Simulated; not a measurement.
# BaAg2S2: from bands to localised orbitals, part 2 of 4

Where do the localised orbitals of BaAg2S2 sit, how far are they spread, and how do the settings change that? Plan: PBE, anion s p, 6×6×2; PBE, anion s p, 6×6×4; PBE, anion p, 6×6×2; PBE, metal d and anion p, 6×6×2; PBE, metal d, 6×6×2; r2SCAN, anion s p, 6×6×2; r2SCAN, anion p, 6×6×2; r2SCAN, metal d, 6×6×2 (level, trial orbitals, Wannier mesh).

Plane waves, PAW; no spin-orbit coupling unless a run is so named. The steps go on from the part before.

### 4 PBE, anion p, 6×6×2

The input, input.yaml:

```yaml
crystal:
  lattice:
    - [4.3843935298, 0.0, 0.0]
    - [-2.1921967649, 3.796996177, 0.0]
    - [0.0, 0.0, 7.242821114]
  atoms:
    - { symbol: Ba, position: [0.0, 0.0, 0.0] }
    - { symbol: Ag, position: [0.3333333333, 0.6666666667, 0.6239845288] }
    - { symbol: Ag, position: [0.6666666667, 0.3333333333, 0.3760154712] }
    - { symbol: S, position: [0.3333333333, 0.6666666667, 0.2561298344] }
    - { symbol: S, position: [0.6666666667, 0.3333333333, 0.7438701656] }
kpoints:
  mp_grid: { grid: [6, 6, 4] }
  band_path:
    path:
      - [[0.0, 0.0, 0.0], [0.5, 6.163679369058e-17, -1.928475432235e-34], [0.3333333333333, 0.3333333333333, -5.000973819768e-34], [0.0, 0.0, 0.0], [3.305123915241e-51, 1.262513034902e-50, 0.5], [0.5, 6.163679369058e-17, 0.5], [0.3333333333333, 0.3333333333333, 0.5], [3.305123915241e-51, 1.262513034902e-50, 0.5]]
      - [[0.5, 6.163679369058e-17, 0.5], [0.5, 6.163679369058e-17, -1.928475432235e-34]]
      - [[0.3333333333333, 0.3333333333333, 0.5], [0.3333333333333, 0.3333333333333, -5.000973819768e-34]]
    npoints: 10
hamiltonian:
  xc: pbe
scf:
  occupations: { method: fixed }
  n_extra_bands: 6
output:
  forces: false
  stress: false
  eigenvalues: true
  wannier:
    kmesh: [6, 6, 2]
    projections: [{ species: S, l: p, shell: 3 }]
    minimise: true
    write_hr: true
    conv_tol: 1.0e-08
    max_iter: 3000
```

Launch:

```
dft run input.yaml --threads 2 --pin off --max-ram 29491MiB --backend cpu --events-out ev --progress --plain --runs-dir out
```

The log of the run:

```text
scf.n_extra_bands = 6 over 30 filled bands (N_el = 60.0): the run solves 36 bands
Engine: dft, x86_64-unknown-linux-gnu
Pseudopotentials: kind: paw
Pseudopotential: Ba, paw, valence charge 10, recommended cutoff 420 eV (normal), Ba.paw
Pseudopotential: Ag, paw, valence charge 19, recommended cutoff 420 eV (normal), Ag.paw
Pseudopotential: S, paw, valence charge 6, recommended cutoff 420 eV (normal), S.paw
Functional definition: PBE
  parameter kappa = 0.804
  parameter beta = 0.06672455060314922
  exchange = pbe_x(kappa = kappa, mu = beta*pi^2/3)
  correlation = pbe_c(beta = beta)
Crystal: 5 atoms, lattice volume = 120.575 Å³
Basis set: ecut = 420 eV, 2359 PW (Γ)
Bands: 36, of which v1, the nominal top of the filled ones, is band 30 counted from 1 (29 counted from 0)
Symmetry: 12 space group operations
Space group: P-3m1 (ITA 164), of the structure as read, at distance tolerance 4.9e-5 Å
k-points: 24 of 144
Non-local potential: Ba, projectors of the file, l = 0: 3, l = 1: 2, l = 2: 2, l = 3: 2
Non-local potential: Ag, projectors of the file, l = 0: 3, l = 1: 2, l = 2: 2, l = 3: 1
Non-local potential: S, projectors of the file, l = 0: 2, l = 1: 2, l = 2: 2
PAW form: soft (Blöchl's): semilocal exchange-correlation on the pseudo side does not see the compensation charge
PAW one-centre angular grid: Ba, 194 points (default); XC on 64 Gauss nodes
PAW one-centre angular grid: Ag, 590 points (default); XC on 64 Gauss nodes
PAW one-centre angular grid: S, 110 points (default); XC on 64 Gauss nodes
Initial density: superposition of atomic densities (neutral atoms: chi_scale 0, normalization atom), corrected by the library's trained network
Initial wavefunctions: pseudopotential atomic-orbital guess
Functional: x = pbe(κ = 0.804, μ = 0.2195149727645171), c = pbe(β = 0.06672455060314922)
SCF iter   1: F=—  HF=-22939.235400 eV  |F-HF|=—  |Δ(HF+E_count)|=         —  Δρ=1.14e-3  dr2=3.21e-3  ethr=1.77e-3  ⟨swp⟩=4.3  Hψ=3121  notcnv=0  defer=86
preconditioner: auto → Resta (q_TF=auto, 2.429 Å⁻¹)  ε∞=6.8  [insulator: Δε(μ)=0.926 eV  Ē_g=9.105 eV  n_scr=34 (ndim 8)  ℏωp=21.9 eV  f_vac=0.031  ε∞_Penn≈6.8]
SCF iter   2: F=—  HF=-22939.235842 eV  |F-HF|=—  |Δ(HF+E_count)|=   4.42e-4  Δρ=6.57e-4  dr2=5.94e-4  ethr=5.36e-6  ⟨swp⟩=2.2  Hψ=1892  notcnv=0  defer=96
SCF iter   3: F=—  HF=-22939.235873 eV  |F-HF|=—  |Δ(HF+E_count)|=   3.11e-5  Δρ=3.10e-4  dr2=1.33e-4  ethr=9.90e-7  ⟨swp⟩=2.5  Hψ=1488  notcnv=0  defer=95
SCF iter   4: F=—  HF=-22939.235929 eV  |F-HF|=—  |Δ(HF+E_count)|=   5.61e-5  Δρ=9.29e-5  dr2=1.09e-5  ethr=2.22e-7  ⟨swp⟩=2.0  Hψ=1371  notcnv=0  defer=69
SCF iter   5: F=—  HF=-22939.235928 eV  |F-HF|=—  |Δ(HF+E_count)|=   9.05e-7  Δρ=2.99e-5  dr2=1.60e-6  ethr=1.82e-8  ⟨swp⟩=2.0  Hψ=1301  notcnv=0  defer=36
SCF iter   6: F=—  HF=-22939.235929 eV  |F-HF|=—  |Δ(HF+E_count)|=   1.12e-6  Δρ=9.91e-6  dr2=1.76e-7  ethr=2.66e-9  ⟨swp⟩=2.0  Hψ=1463  notcnv=0  defer=36
SCF iter   7: F=-22939.235929 eV  HF=-22939.235929 eV  |F-HF|=2.17e-9  |Δ(HF+E_count)|=   1.74e-7  Δρ=2.27e-6  dr2=1.33e-8  ethr=1.67e-10  ⟨swp⟩=9.9  Hψ=3709  notcnv=0
SCF 1 converged in 7 iterations: F = -22939.235929 eV  dr2 = 1.33e-8
NSCF: frozen V_eff on 93 k-points
NSCF: frozen V_eff on 17 k-points
the Wannier pass solved 17 of the 72 points of its mesh, and has the states at the others by symmetry: states obtained by the crystal's operations at points that were solved too leave a residual of 4.62e-13 eV (read by the count's bands and the next), within 6.67e-6 eV
SCF converged after 7 iterations
Free energy (F): -22939.235929 eV
Harris-Foulkes:  -22939.235929 eV  (|F-HF|=2.17e-9)
Internal energy: -22939.235929 eV  (E = F + TS)
E sigma→0 (E₀):  -22939.235929 eV
Fermi energy:    9.127645 eV
--- Per-component energies (eV) ---
  E_band       = -727.014112
  E_kinetic    = 1438.660642
  E_local      = -7745.116136  (includes V_loc(G=0)·N_el)
  E_nonlocal   = 277.345460
  E_hartree    = 3477.654535
  E_xc         = -731.811633
  E_vxc        = -779.948023  (∫ρ·V_xc dr)
  E_paw        = -14233.593426  (= ΣΔE_a)
  E_vpaw       = -873.275234  (= ΣTr[D̂ρ^β])
  E_aug_tail   = 0.000625  (compensation charges beyond the density's cutoff)
  E_ewald      = -5422.375996
  E_smearing   = -0.000000  (= −TS)
  E_closure    = -0.000000  (closes the sum)
  Σ components = -22939.235929   (vs F -22939.235929, Δ=0.00e0)
--- Band table (eV; the first three rows and the last of 24) ---
  k-point 0: bands = ["-81.4915", "-81.4886", "-45.0313", "-45.0162", "-44.9917", "-44.9917", "-44.9764", "-44.9764", "-17.6266", "-3.8967", "-3.0220", "-2.7207", "-2.7207", "-1.5929", "4.8134", "4.8134", "5.0307", "5.0307", "5.0363", "5.1073", "5.7155", "5.7155", "6.2590", "6.5181", "6.5181", "8.3659", "8.3659", "8.9805", "9.1276", "9.1276", "10.0609", "11.8304", "12.4416", "13.0400", "13.0400", "13.8705"]
  k-point 1: bands = ["-81.4915", "-81.4886", "-45.0313", "-45.0163", "-44.9917", "-44.9917", "-44.9764", "-44.9764", "-17.6266", "-3.9520", "-2.9095", "-2.7208", "-2.7208", "-1.6502", "4.7011", "4.7628", "4.7628", "5.0846", "5.0846", "5.4896", "5.7435", "5.7435", "6.2426", "6.4963", "6.4963", "8.4285", "8.4285", "8.6717", "8.9908", "8.9908", "10.6746", "11.6560", "12.6072", "13.0611", "13.0611", "14.1258"]
  k-point 2: bands = ["-81.4915", "-81.4886", "-45.0313", "-45.0163", "-44.9917", "-44.9917", "-44.9764", "-44.9764", "-17.6265", "-3.9991", "-2.7967", "-2.7209", "-2.7209", "-1.7160", "4.5610", "4.7252", "4.7252", "5.1261", "5.1261", "5.6737", "5.7716", "5.7716", "6.2322", "6.4739", "6.4739", "8.4784", "8.5397", "8.5397", "8.8092", "8.8092", "11.2483", "11.5428", "12.8403", "13.0454", "13.0454", "13.8158"]
  k-point 23: bands = ["-81.4900", "-81.4900", "-45.0261", "-45.0261", "-44.9941", "-44.9820", "-44.9820", "-44.9745", "-17.5766", "-3.6165", "-3.6165", "-2.9278", "-2.0915", "-2.0915", "5.0509", "5.0889", "5.0889", "5.3809", "5.3809", "5.5373", "5.6537", "6.3117", "6.3297", "6.3297", "6.5113", "6.5113", "6.7232", "7.8937", "7.8937", "8.2631", "12.7697", "12.7697", "13.6934", "13.6934", "13.8121", "14.3204"]
Wannier search: line search 1 of at most 3000: gauge-dependent spread (as the search counts it) 0.7410286 Å², largest recent change 1.5e-1 Å² and fall left 4.8e-4 Å² against conv_tol 1.0e-8 Å², 0 stops escaped
```

Run time: 9 s. Hardware: 2 threads of AMD EPYC 7R13 (Zen 3), shared host; peak memory 0.47 GiB.

wannier.win, as written (k points left out):

```
! dft wannier90 interface
! projections by site (counted from 0) and shell: 3 3P, 4 3P
! states of the run's bands (counted from 1): combinations of 15-30
! their least projectability: 0.6967
num_bands = 6
num_wann  = 6
num_iter  = 2000
conv_tol = 1e-8
conv_window = 5
guiding_centres = true
shell_list = 2 1
write_hr = true

begin unit_cell_cart
Ang
  4.38439352980293  0.0  0.0
  -2.192196764901465  3.7969961769974625  0.0
  0.0  0.0  7.242821114
end unit_cell_cart

begin atoms_frac
Ba  0.0  0.0  0.0
Ag  0.3333333333333333  0.6666666666666666  0.6239845288
Ag  0.6666666666666666  0.3333333333333333  0.3760154712
S  0.3333333333333333  0.6666666666666666  0.2561298344
S  0.6666666666666666  0.3333333333333333  0.7438701656
end atoms_frac

mp_grid = 6 6 2
```

wannier.win names the bands that the functions span: combinations of 15-30 (counted from 1; 30 are filled). Combinations are drawn from entangled bands, so such a model needn't follow any one band.

The head of wannier.spreads.toml:

```toml
omega_i_ang2 = 26.161002867230998
omega_d_ang2 = 0.029515626928222002
omega_od_ang2 = 0.6709927896314313
omega_total_ang2 = 26.86151128379065
least_projectability = 0.6966730465401073
b_vectors_match_mmn = true
n_iter = 30
converged = true
rejected_fitted_steps = 1
```

The functions (centres in Å, on-site energies from the top of the filled bands):

```tsv
n	x	y	z	spread (Å²)	on-site (eV)	nearest atoms	distance (Å)
1	-0.202	2.415	2.009	4.477	-1.873	S4	0.28
2	0.202	2.415	2.009	4.477	-1.873	S4	0.28
3	0.000	2.765	2.009	4.477	-1.873	S4	0.28
4	1.990	1.382	5.234	4.477	-1.873	S5	0.28
5	2.394	1.382	5.234	4.477	-1.873	S5	0.28
6	2.192	1.032	5.234	4.477	-1.873	S5	0.28
```

The largest hoppings ⟨m, 0|H|n, R⟩, one of each Hermitian pair (signs follow the phases of the functions):

```tsv
m	n	R	distance (Å)	t (eV)
2	4	0 0 0	3.83	0.645
3	6	0 1 0	3.83	0.645
5	1	1 0 0	3.83	-0.645
5	6	1 1 0	3.98	0.449
3	1	1 1 0	3.98	-0.449
2	1	1 0 0	3.98	-0.449
3	2	0 1 0	3.98	-0.449
5	4	1 0 0	3.98	0.449
```

Interpolated bands at the corners of the path, eV from the top of the filled bands:

```tsv
point	e1	e2	e3	e4	e5	e6
Γ	-4.02	-0.87	-0.87	-0.21	-0.04	-0.04
M	-4.07	-2.78	-1.70	-1.62	-1.52	-0.95
K	-3.61	-3.61	-2.90	-1.43	-1.43	-0.61
Γ	-4.02	-0.87	-0.87	-0.21	-0.04	-0.04
A	-3.45	-1.07	-0.68	-0.68	-0.36	-0.36
L	-4.09	-3.28	-2.10	-1.95	-0.68	-0.42
H	-3.45	-3.45	-2.40	-1.49	-1.49	-1.33
A	-3.45	-1.07	-0.68	-0.68	-0.36	-0.36
L	-4.09	-3.28	-2.10	-1.95	-0.68	-0.42
M	-4.07	-2.78	-1.70	-1.62	-1.52	-0.95
H	-3.45	-3.45	-2.40	-1.49	-1.49	-1.33
K	-3.61	-3.61	-2.90	-1.43	-1.43	-0.61
```

Along the path each interpolated band stays within 0.16, 0.42, 0.22, 0.27, 0.26, 0.26 eV of the nearest computed level, from the lowest band up.

### 5 PBE, metal d and anion p, 6×6×2

Edit input.yaml of step 4 so:

```diff
@@ -30,3 +30,3 @@
     kmesh: [6, 6, 2]
-    projections: [{ species: S, l: p, shell: 3 }]
+    projections: [{ species: Ag, l: d, shell: 4 }, { species: S, l: p, shell: 3 }]
     minimise: true
@@ -35 +35,5 @@
     max_iter: 3000
+  write_density: true
+  write_potential: true
+  elf: true
+  volumetric_format: npy
```

Launch:

```
dft run input.yaml --threads 2 --pin off --max-ram 29491MiB --backend cpu --events-out ev --progress --plain --runs-dir out
```

The log of the run:

```text
scf.n_extra_bands = 6 over 30 filled bands (N_el = 60.0): the run solves 36 bands
[... 10 set-up lines as earlier in the session ...]
Crystal: 5 atoms, lattice volume = 120.575 Å³
Basis set: ecut = 420 eV, 2359 PW (Γ)
Bands: 36, of which v1, the nominal top of the filled ones, is band 30 counted from 1 (29 counted from 0)
[... 2 set-up lines as earlier in the session ...]
k-points: 24 of 144
[... 10 set-up lines as earlier in the session ...]
SCF iter   1: F=—  HF=-22939.235400 eV  |F-HF|=—  |Δ(HF+E_count)|=         —  Δρ=1.14e-3  dr2=3.21e-3  ethr=1.77e-3  ⟨swp⟩=4.3  Hψ=3121  notcnv=0  defer=86
preconditioner: auto → Resta (q_TF=auto, 2.429 Å⁻¹)  ε∞=6.8  [insulator: Δε(μ)=0.926 eV  Ē_g=9.105 eV  n_scr=34 (ndim 8)  ℏωp=21.9 eV  f_vac=0.031  ε∞_Penn≈6.8]
SCF iter   2: F=—  HF=-22939.235842 eV  |F-HF|=—  |Δ(HF+E_count)|=   4.42e-4  Δρ=6.57e-4  dr2=5.94e-4  ethr=5.36e-6  ⟨swp⟩=2.2  Hψ=1892  notcnv=0  defer=96
SCF iter   3: F=—  HF=-22939.235873 eV  |F-HF|=—  |Δ(HF+E_count)|=   3.11e-5  Δρ=3.10e-4  dr2=1.33e-4  ethr=9.90e-7  ⟨swp⟩=2.5  Hψ=1488  notcnv=0  defer=95
SCF iter   4: F=—  HF=-22939.235929 eV  |F-HF|=—  |Δ(HF+E_count)|=   5.61e-5  Δρ=9.29e-5  dr2=1.09e-5  ethr=2.22e-7  ⟨swp⟩=2.0  Hψ=1371  notcnv=0  defer=69
SCF iter   5: F=—  HF=-22939.235928 eV  |F-HF|=—  |Δ(HF+E_count)|=   9.05e-7  Δρ=2.99e-5  dr2=1.60e-6  ethr=1.82e-8  ⟨swp⟩=2.0  Hψ=1301  notcnv=0  defer=36
SCF iter   6: F=—  HF=-22939.235929 eV  |F-HF|=—  |Δ(HF+E_count)|=   1.12e-6  Δρ=9.91e-6  dr2=1.76e-7  ethr=2.66e-9  ⟨swp⟩=2.0  Hψ=1463  notcnv=0  defer=36
SCF iter   7: F=-22939.235929 eV  HF=-22939.235929 eV  |F-HF|=2.17e-9  |Δ(HF+E_count)|=   1.74e-7  Δρ=2.27e-6  dr2=1.33e-8  ethr=1.67e-10  ⟨swp⟩=9.9  Hψ=3709  notcnv=0
SCF 1 converged in 7 iterations: F = -22939.235929 eV  dr2 = 1.33e-8
NSCF: frozen V_eff on 93 k-points
NSCF: frozen V_eff on 17 k-points
the Wannier pass solved 17 of the 72 points of its mesh, and has the states at the others by symmetry: states obtained by the crystal's operations at points that were solved too leave a residual of 4.62e-13 eV (read by the count's bands and the next), within 6.67e-6 eV
SCF converged after 7 iterations
Free energy (F): -22939.235929 eV
Harris-Foulkes:  -22939.235929 eV  (|F-HF|=2.17e-9)
Internal energy: -22939.235929 eV  (E = F + TS)
E sigma→0 (E₀):  -22939.235929 eV
Fermi energy:    9.127645 eV
--- Per-component energies (eV) ---
  E_band       = -727.014112
  E_kinetic    = 1438.660642
  E_local      = -7745.116136  (includes V_loc(G=0)·N_el)
  E_nonlocal   = 277.345460
  E_hartree    = 3477.654535
  E_xc         = -731.811633
  E_vxc        = -779.948023  (∫ρ·V_xc dr)
  E_paw        = -14233.593426  (= ΣΔE_a)
  E_vpaw       = -873.275234  (= ΣTr[D̂ρ^β])
  E_aug_tail   = 0.000625  (compensation charges beyond the density's cutoff)
  E_ewald      = -5422.375996
  E_smearing   = -0.000000  (= −TS)
  E_closure    = -0.000000  (closes the sum)
  Σ components = -22939.235929   (vs F -22939.235929, Δ=0.00e0)
--- Band table (eV; the first three rows and the last of 24) ---
  k-point 0: bands = ["-81.4915", "-81.4886", "-45.0313", "-45.0162", "-44.9917", "-44.9917", "-44.9764", "-44.9764", "-17.6266", "-3.8967", "-3.0220", "-2.7207", "-2.7207", "-1.5929", "4.8134", "4.8134", "5.0307", "5.0307", "5.0363", "5.1073", "5.7155", "5.7155", "6.2590", "6.5181", "6.5181", "8.3659", "8.3659", "8.9805", "9.1276", "9.1276", "10.0609", "11.8304", "12.4416", "13.0400", "13.0400", "13.8705"]
  k-point 1: bands = ["-81.4915", "-81.4886", "-45.0313", "-45.0163", "-44.9917", "-44.9917", "-44.9764", "-44.9764", "-17.6266", "-3.9520", "-2.9095", "-2.7208", "-2.7208", "-1.6502", "4.7011", "4.7628", "4.7628", "5.0846", "5.0846", "5.4896", "5.7435", "5.7435", "6.2426", "6.4963", "6.4963", "8.4285", "8.4285", "8.6717", "8.9908", "8.9908", "10.6746", "11.6560", "12.6072", "13.0611", "13.0611", "14.1258"]
  k-point 2: bands = ["-81.4915", "-81.4886", "-45.0313", "-45.0163", "-44.9917", "-44.9917", "-44.9764", "-44.9764", "-17.6265", "-3.9991", "-2.7967", "-2.7209", "-2.7209", "-1.7160", "4.5610", "4.7252", "4.7252", "5.1261", "5.1261", "5.6737", "5.7716", "5.7716", "6.2322", "6.4739", "6.4739", "8.4784", "8.5397", "8.5397", "8.8092", "8.8092", "11.2483", "11.5428", "12.8403", "13.0454", "13.0454", "13.8158"]
  k-point 23: bands = ["-81.4900", "-81.4900", "-45.0261", "-45.0261", "-44.9941", "-44.9820", "-44.9820", "-44.9745", "-17.5766", "-3.6165", "-3.6165", "-2.9278", "-2.0915", "-2.0915", "5.0509", "5.0889", "5.0889", "5.3809", "5.3809", "5.5373", "5.6537", "6.3117", "6.3297", "6.3297", "6.5113", "6.5113", "6.7232", "7.8937", "7.8937", "8.2631", "12.7697", "12.7697", "13.6934", "13.6934", "13.8121", "14.3204"]
Wannier search: line search 1 of at most 3000: gauge-dependent spread (as the search counts it) 0.9890322 Å², largest recent change 1.3e-1 Å² and fall left 5.6e-5 Å² against conv_tol 1.0e-8 Å², 0 stops escaped
WARN: <dir> 204 periodic images of 204 elements of H(R) lie 4.88e-4 to 1.95e-3 Å beyond their element's nearest image, near the 9.77e-4 Å window within which an element is shared among its images; whether they share it moves the interpolated H(k) by 6.0e-3 eV (Frobenius norm, root mean square over the Brillouin zone); at the model's own mesh points H(k) does not change
```

It took 9.9 s on 2 threads of AMD EPYC 7R13 (Zen 3), shared host; peak memory 0.51 GiB.

wannier.win, as written (k points left out):

```
! dft wannier90 interface
! projections by site (counted from 0) and shell: 1 4D, 2 4D, 3 3P, 4 3P
! states of the run's bands (counted from 1): 15-30
! their least projectability: 0.8158
num_bands = 16
num_wann  = 16
num_iter  = 2000
conv_tol = 1e-8
conv_window = 5
guiding_centres = true
shell_list = 2 1
write_hr = true

begin unit_cell_cart
Ang
  4.38439352980293  0.0  0.0
  -2.192196764901465  3.7969961769974625  0.0
  0.0  0.0  7.242821114
end unit_cell_cart

begin atoms_frac
Ba  0.0  0.0  0.0
Ag  0.3333333333333333  0.6666666666666666  0.6239845288
Ag  0.6666666666666666  0.3333333333333333  0.3760154712
S  0.3333333333333333  0.6666666666666666  0.2561298344
S  0.6666666666666666  0.3333333333333333  0.7438701656
end atoms_frac

mp_grid = 6 6 2
```

wannier.win names the bands that the functions span: 15-30 (counted from 1; 30 are filled).

The head of wannier.spreads.toml:

```toml
omega_i_ang2 = 22.61446468344957
omega_d_ang2 = 0.017771312589929807
omega_od_ang2 = 0.9707606321189463
omega_total_ang2 = 23.602996628158444
least_projectability = 0.8157930010060805
b_vectors_match_mmn = true
n_iter = 73
converged = true
rejected_fitted_steps = 1
```

The functions (centres in Å, on-site energies from the top of the filled bands):

```tsv
n	x	y	z	spread (Å²)	on-site (eV)	nearest atoms	distance (Å)
1	0.011	2.526	4.570	0.928	-2.957	Ag2	0.05
2	-0.012	2.523	4.498	0.823	-3.033	Ag2	0.03
3	0.002	2.546	4.498	0.823	-3.032	Ag2	0.03
4	0.027	2.511	4.536	0.852	-2.944	Ag2	0.04
5	-0.028	2.552	4.538	0.852	-2.952	Ag2	0.04
6	2.181	1.271	2.673	0.927	-2.957	Ag3	0.05
7	2.205	1.275	2.745	0.823	-3.033	Ag3	0.03
8	2.191	1.251	2.745	0.823	-3.032	Ag3	0.03
9	2.165	1.286	2.706	0.852	-2.944	Ag3	0.04
10	2.220	1.245	2.705	0.852	-2.952	Ag3	0.04
11	-0.001	2.531	1.853	2.466	-2.507	S4	0.00
12	0.047	2.466	1.827	2.529	-2.484	S4	0.09
13	-0.045	2.598	1.827	2.529	-2.484	S4	0.08
14	2.193	1.266	5.389	2.466	-2.507	S5	0.00
15	2.143	1.330	5.415	2.529	-2.484	S5	0.09
16	2.239	1.200	5.416	2.529	-2.484	S5	0.08
```

The largest hoppings ⟨m, 0|H|n, R⟩, one of each Hermitian pair (signs follow the phases of the functions):

```tsv
m	n	R	distance (Å)	t (eV)
6	14	0 0 0	2.72	0.849
1	11	0 0 0	2.72	-0.849
13	9	0 1 0	2.64	0.546
4	16	0 1 0	2.64	-0.546
5	15	0 0 0	2.64	-0.542
10	12	0 0 0	2.64	0.541
13	8	0 1 0	2.62	-0.538
3	16	0 1 0	2.62	0.536
16	4	1 0 0	2.69	-0.491
9	13	1 0 0	2.69	0.488
3	15	0 0 0	2.63	-0.461
8	12	0 0 0	2.63	0.460
10	12	1 0 0	2.67	0.444
15	5	1 0 0	2.68	-0.443
```

Interpolated bands at the corners of the path, eV from the top of the filled bands (the lowest 8 left out):

```tsv
point	e9	e10	e11	e12	e13	e14	e15	e16
Γ	-2.87	-2.61	-2.61	-0.76	-0.76	-0.15	0.00	0.00
M	-3.09	-2.70	-2.65	-1.90	-1.58	-1.52	-1.50	-0.74
K	-2.78	-2.78	-2.74	-2.54	-2.54	-1.31	-1.31	-0.48
Γ	-2.87	-2.61	-2.61	-0.76	-0.76	-0.15	0.00	0.00
A	-2.90	-2.65	-2.65	-0.65	-0.59	-0.59	-0.32	-0.32
L	-2.90	-2.74	-2.60	-2.24	-1.88	-1.87	-0.61	-0.35
H	-2.80	-2.80	-2.62	-2.62	-2.40	-1.23	-1.23	-0.86
A	-2.90	-2.65	-2.65	-0.65	-0.59	-0.59	-0.32	-0.32
L	-2.90	-2.74	-2.60	-2.24	-1.88	-1.87	-0.61	-0.35
M	-3.09	-2.70	-2.65	-1.90	-1.58	-1.52	-1.50	-0.74
H	-2.80	-2.80	-2.62	-2.62	-2.40	-1.23	-1.23	-0.86
K	-2.78	-2.78	-2.74	-2.54	-2.54	-1.31	-1.31	-0.48
```

Along the path each interpolated band stays within 0.01, 0.01, 0.01, 0.02, 0.00, 0.00, 0.00, 0.01, 0.01, 0.00, 0.01, 0.01 and so on, 0.06 at most for the rest, eV of the nearest computed level, from the lowest band up.

(Part 2 of 4 ends here.)
